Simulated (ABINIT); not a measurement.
# AlPt3 (Pm-3m) in ABINIT: a series of runs

The runs below take AlPt3 through equation of state, with LDA, PBEsol.

Program: ABINIT 10.8.3 (patched build). These are calculated values, not measurements. Logs are shortened: lines on timing, memory, paths and dates and some standing lists are left out, and cuts for length are marked. The log counts tension as positive stress, the text compression.

## (1) The structure

The structure is cubic, space group Pm-3m (No. 221). Conventional cell: a = 3.890 Å, b = 3.890 Å, c = 3.890 Å, α = 90.00°, β = 90.00°, γ = 90.00°. Around Pt (site symmetry 4/mmm) lie 8 Pt at 2.75 Å and 4 Al at 2.75 Å. Al (site symmetry m-3m) has 12 Pt at 2.75 Å as nearest neighbours.

The cell comes from a database or a generator and needn't be the stable form of this composition.

## (2) Equation of state, LDA

run.abi reads:

```
# Datasets: one volume each
ndtset 7
getwfk -1
scalecart1 3*0.9795861087
scalecart2 3*0.9864848297
scalecart3 3*0.9932883884
scalecart4 3*1.0000000000
scalecart5 3*1.0066227096
scalecart6 3*1.0131594038
scalecart7 3*1.0196128224

# Pseudopotentials
pp_dirpath "./"
pseudos "Pt.LDA_PW-JTH.xml, Al.LDA_PW-JTH.xml"

# Structure
acell 3*1.0 Angstrom
rprim
     3.8899317400     0.0000000000     0.0000000000
     0.0000000000     3.8899317400     0.0000000000
     0.0000000000     0.0000000000     3.8899317400
ntypat 2
znucl 78 13
natom 4
typat 1 1 1 2
xred
     0.5000000000     0.0000000000     0.5000000000
     0.5000000000     0.5000000000     0.0000000000
     0.0000000000     0.5000000000     0.5000000000
     0.0000000000     0.0000000000     0.0000000000

# Plane-wave basis
ecut 16.0
pawecutdg 32.0

# k points
kptopt 1
ngkpt 7 7 7
nshiftk 1
shiftk 0.0 0.0 0.0

# Exchange and correlation
ixc 7

# Bands and occupations
nband 21
occopt 3
tsmear 0.05 eV

# SCF cycle
nstep 100
tolvrs 1.0e-9

# Output
iomode 3
prtwf 1
prtden 0
prteig 0
prtebands 0
enunit 2
```

Potentials or basis: JTH PAW LDA v2.0.

Command:

```sh
$ abinit run.abi > log 2>&1
```

run.abo:

```text
.Version 10.8.3 of ABINIT
 DATASET    1 : space group Pm -3 m (#221); Bravais cP (primitive cubic)
================================================================================
 Values of the parameters that define the memory need for DATASET  1.
     intxc =       0    ionmov =       0      iscf =      17    lmnmax =      18
     lnmax =       6     mgfft =      27  mpssoang =       3    mqgrid =    3001
     natom =       4  nloc_mem =       2    nspden =       1   nspinor =       1
    nsppol =       1      nsym =      48    n1xccc =       1    ntypat =       2
    occopt =       3   xclevel =       1
       mpw =        1153          nfft =       19683          nkpt =          20
 PAW method is used; the additional fine FFT grid is defined by:
   mgfftf=        40    nfftf =     64000
================================================================================
================================================================================
[... 71 lines left out ...]
 DATASET    7 : space group Pm -3 m (#221); Bravais cP (primitive cubic)
================================================================================
 Values of the parameters that define the memory need for DATASET  7.
     intxc =       0    ionmov =       0      iscf =      17    lmnmax =      18
     lnmax =       6     mgfft =      30  mpssoang =       3    mqgrid =    3001
     natom =       4  nloc_mem =       2    nspden =       1   nspinor =       1
    nsppol =       1      nsym =      48    n1xccc =       1    ntypat =       2
    occopt =       3   xclevel =       1
       mpw =        1301          nfft =       27000          nkpt =          20
 PAW method is used; the additional fine FFT grid is defined by:
   mgfftf=        40    nfftf =     64000
================================================================================
================================================================================

--------------------------------------------------------------------------------
------------- Echo of variables that govern the present computation ------------
--------------------------------------------------------------------------------
 -outvars: echo values of preprocessed input variables --------
            acell      1.8897261259E+00  1.8897261259E+00  1.8897261259E+00 Bohr
              amu      1.95080000E+02  2.69815390E+01
             ecut      1.60000000E+01 Hartree
           enunit           2
           getwfk          -1
              ixc           7
           jdtset        1    2    3    4    5    6    7
         kptrlatt        7    0    0      0    7    0      0    0    7
          kptrlen1     5.04059153E+01
          kptrlen2     5.07608983E+01
          kptrlen3     5.11109845E+01
          kptrlen4     5.14563395E+01
          kptrlen5     5.17971199E+01
          kptrlen6     5.21334742E+01
          kptrlen7     5.24655435E+01
            natom           4
            nband          21
           ndtset           7
            ngfft1         27      27      27
            ngfft2         30      30      30
            ngfft3         30      30      30
            ngfft4         30      30      30
            ngfft5         30      30      30
            ngfft6         30      30      30
            ngfft7         30      30      30
          ngfftdg          40      40      40
             nkpt          20
            nstep         100
             nsym          48
           ntypat           2
           occopt           3
        pawecutdg      3.20000000E+01 Hartree
           prtden           0
        prtebands           0
           prteig           0
            rprim1     3.8105230963E+00  0.0000000000E+00  0.0000000000E+00
                       0.0000000000E+00  3.8105230963E+00  0.0000000000E+00
                       0.0000000000E+00  0.0000000000E+00  3.8105230963E+00
            rprim2     3.8373586501E+00  0.0000000000E+00  0.0000000000E+00
                       0.0000000000E+00  3.8373586501E+00  0.0000000000E+00
                       0.0000000000E+00  0.0000000000E+00  3.8373586501E+00
            rprim3     3.8638240290E+00  0.0000000000E+00  0.0000000000E+00
                       0.0000000000E+00  3.8638240290E+00  0.0000000000E+00
                       0.0000000000E+00  0.0000000000E+00  3.8638240290E+00
            rprim4     3.8899317400E+00  0.0000000000E+00  0.0000000000E+00
                       0.0000000000E+00  3.8899317400E+00  0.0000000000E+00
                       0.0000000000E+00  0.0000000000E+00  3.8899317400E+00
            rprim5     3.9156936283E+00  0.0000000000E+00  0.0000000000E+00
                       0.0000000000E+00  3.9156936283E+00  0.0000000000E+00
                       0.0000000000E+00  0.0000000000E+00  3.9156936283E+00
            rprim6     3.9411209225E+00  0.0000000000E+00  0.0000000000E+00
                       0.0000000000E+00  3.9411209225E+00  0.0000000000E+00
                       0.0000000000E+00  0.0000000000E+00  3.9411209225E+00
            rprim7     3.9662242804E+00  0.0000000000E+00  0.0000000000E+00
                       0.0000000000E+00  3.9662242804E+00  0.0000000000E+00
                       0.0000000000E+00  0.0000000000E+00  3.9662242804E+00
          spgroup         221
           tolvrs      1.00000000E-09
           tsmear      1.83746611E-03 Hartree
            typat      1  1  1  2
           useylm           1
           xangst1     1.9052615481E+00  0.0000000000E+00  1.9052615481E+00
                       1.9052615481E+00  1.9052615481E+00  0.0000000000E+00
                       0.0000000000E+00  1.9052615481E+00  1.9052615481E+00
                       0.0000000000E+00  0.0000000000E+00  0.0000000000E+00
           xangst2     1.9186793250E+00  0.0000000000E+00  1.9186793250E+00
                       1.9186793250E+00  1.9186793250E+00  0.0000000000E+00
                       0.0000000000E+00  1.9186793250E+00  1.9186793250E+00
                       0.0000000000E+00  0.0000000000E+00  0.0000000000E+00
           xangst3     1.9319120145E+00  0.0000000000E+00  1.9319120145E+00
                       1.9319120145E+00  1.9319120145E+00  0.0000000000E+00
                       0.0000000000E+00  1.9319120145E+00  1.9319120145E+00
                       0.0000000000E+00  0.0000000000E+00  0.0000000000E+00
           xangst4     1.9449658700E+00  0.0000000000E+00  1.9449658700E+00
                       1.9449658700E+00  1.9449658700E+00  0.0000000000E+00
                       0.0000000000E+00  1.9449658700E+00  1.9449658700E+00
                       0.0000000000E+00  0.0000000000E+00  0.0000000000E+00
           xangst5     1.9578468141E+00  0.0000000000E+00  1.9578468141E+00
[... 24 lines left out ...]
                       3.6754528185E+00  3.6754528185E+00  0.0000000000E+00
                       0.0000000000E+00  3.6754528185E+00  3.6754528185E+00
                       0.0000000000E+00  0.0000000000E+00  0.0000000000E+00
            xcart5     3.6997942752E+00  0.0000000000E+00  3.6997942752E+00
                       3.6997942752E+00  3.6997942752E+00  0.0000000000E+00
                       0.0000000000E+00  3.6997942752E+00  3.6997942752E+00
                       0.0000000000E+00  0.0000000000E+00  0.0000000000E+00
            xcart6     3.7238195863E+00  0.0000000000E+00  3.7238195863E+00
                       3.7238195863E+00  3.7238195863E+00  0.0000000000E+00
                       0.0000000000E+00  3.7238195863E+00  3.7238195863E+00
                       0.0000000000E+00  0.0000000000E+00  0.0000000000E+00
            xcart7     3.7475388219E+00  0.0000000000E+00  3.7475388219E+00
                       3.7475388219E+00  3.7475388219E+00  0.0000000000E+00
                       0.0000000000E+00  3.7475388219E+00  3.7475388219E+00
                       0.0000000000E+00  0.0000000000E+00  0.0000000000E+00
             xred      5.0000000000E-01  0.0000000000E+00  5.0000000000E-01
                       5.0000000000E-01  5.0000000000E-01  0.0000000000E+00
                       0.0000000000E+00  5.0000000000E-01  5.0000000000E-01
                       0.0000000000E+00  0.0000000000E+00  0.0000000000E+00
            znucl       78.00000   13.00000

================================================================================

 chkinp: Checking input parameters for consistency, jdtset=   1.

 chkinp: Checking input parameters for consistency, jdtset=   2.
[... 40 lines left out ...]
 getcut: wavevector=  0.0000  0.0000  0.0000  ngfft=  40  40  40
         ecut(hartree)=     32.000   => boxcut(ratio)=   2.18141

--- Pseudopotential description ------------------------------------------------
- pspini: atom type   1  psp file is ./Pt.LDA_PW-JTH.xml
 Pseudopotential format is: paw10
 basis_size (lnmax)=  6 (lmn_size= 18), orbitals=   0   0   1   1   2   2
 Spheres core radius: rc_sph= 2.51621648
 Shapefunction is SIN type: shapef(r)=[sin(pi*r/rshp)/(pi*r/rshp)]**2
 Radius for shape functions =  2.25451594
 Compensation charge density is not taken into account in XC energy/potential

- pspini: atom type   2  psp file is ./Al.LDA_PW-JTH.xml
 Pseudopotential format is: paw10
 basis_size (lnmax)=  4 (lmn_size=  8), orbitals=   0   0   1   1
 Spheres core radius: rc_sph= 1.90363307
 Shapefunction is SIN type: shapef(r)=[sin(pi*r/rshp)/(pi*r/rshp)]**2
 Radius for shape functions =  1.60786206
 Compensation charge density is not taken into account in XC energy/potential

   2.88541686E+03                                ecore*ucvol(ha*bohr**3)
--------------------------------------------------------------------------------

[... 1526 lines left out ...]
-Cartesian components of stress tensor (GPa)         [Pressure= -1.9033E+01 GPa]
- sigma(1 1)=  1.90326616E+01  sigma(3 2)=  0.00000000E+00
- sigma(2 2)=  1.90326616E+01  sigma(3 1)=  0.00000000E+00
- sigma(3 3)=  1.90326616E+01  sigma(2 1)=  0.00000000E+00

== END DATASET(S) ==============================================================
================================================================================

 -outvars: echo values of variables after computation  --------
            acell      1.8897261259E+00  1.8897261259E+00  1.8897261259E+00 Bohr
           etotal1    -8.3800807645E+01
           etotal2    -8.3802478897E+01
           etotal3    -8.3802533298E+01
           etotal4    -8.3801166720E+01
           etotal5    -8.3798543472E+01
           etotal6    -8.3794825771E+01
           etotal7    -8.3790148291E+01
            fcart1    -0.0000000000E+00 -0.0000000000E+00 -0.0000000000E+00
                      -0.0000000000E+00 -0.0000000000E+00 -0.0000000000E+00
                      -0.0000000000E+00 -0.0000000000E+00 -0.0000000000E+00
                      -0.0000000000E+00 -0.0000000000E+00 -0.0000000000E+00
            fcart2    -0.0000000000E+00 -0.0000000000E+00 -0.0000000000E+00
                      -0.0000000000E+00 -0.0000000000E+00 -0.0000000000E+00
                      -0.0000000000E+00 -0.0000000000E+00 -0.0000000000E+00
                      -0.0000000000E+00 -0.0000000000E+00 -0.0000000000E+00
            fcart3    -0.0000000000E+00 -0.0000000000E+00 -0.0000000000E+00
                      -0.0000000000E+00 -0.0000000000E+00 -0.0000000000E+00
[... 66 lines left out ...]
                       1.9449658700E+00  1.9449658700E+00  0.0000000000E+00
                       0.0000000000E+00  1.9449658700E+00  1.9449658700E+00
                       0.0000000000E+00  0.0000000000E+00  0.0000000000E+00
           xangst5     1.9578468141E+00  0.0000000000E+00  1.9578468141E+00
                       1.9578468141E+00  1.9578468141E+00  0.0000000000E+00
                       0.0000000000E+00  1.9578468141E+00  1.9578468141E+00
                       0.0000000000E+00  0.0000000000E+00  0.0000000000E+00
           xangst6     1.9705604613E+00  0.0000000000E+00  1.9705604613E+00
                       1.9705604613E+00  1.9705604613E+00  0.0000000000E+00
                       0.0000000000E+00  1.9705604613E+00  1.9705604613E+00
                       0.0000000000E+00  0.0000000000E+00  0.0000000000E+00
           xangst7     1.9831121402E+00  0.0000000000E+00  1.9831121402E+00
                       1.9831121402E+00  1.9831121402E+00  0.0000000000E+00
                       0.0000000000E+00  1.9831121402E+00  1.9831121402E+00
                       0.0000000000E+00  0.0000000000E+00  0.0000000000E+00
             xred      5.0000000000E-01  0.0000000000E+00  5.0000000000E-01
                       5.0000000000E-01  5.0000000000E-01  0.0000000000E+00
                       0.0000000000E+00  5.0000000000E-01  5.0000000000E-01
                       0.0000000000E+00  0.0000000000E+00  0.0000000000E+00
 Calculation completed.
```

It took 2.1 min on 1 thread of Intel Xeon 6975P-C (Granite Rapids), shared host; peak memory 0.13 GiB.

What came out:

* Equilibrium volume: 14.28 Å³/atom
* Bulk modulus: 271 GPa
* Pressure derivative of the bulk modulus: 5.3

Energy against volume, from the lowest point:
```
volume (Å³/atom)  energy (meV/atom)
          13.832              11.74
          14.127               0.37
          14.421               0.00
          14.715               9.30
          15.009              27.14
          15.304              52.43
          15.598              84.25
```

Caveat: pressures at fixed basis lie under the slope of the energies. Spin-orbit coupling is left out, which matters for the levels of Pt.

[end of part 1 of 2]
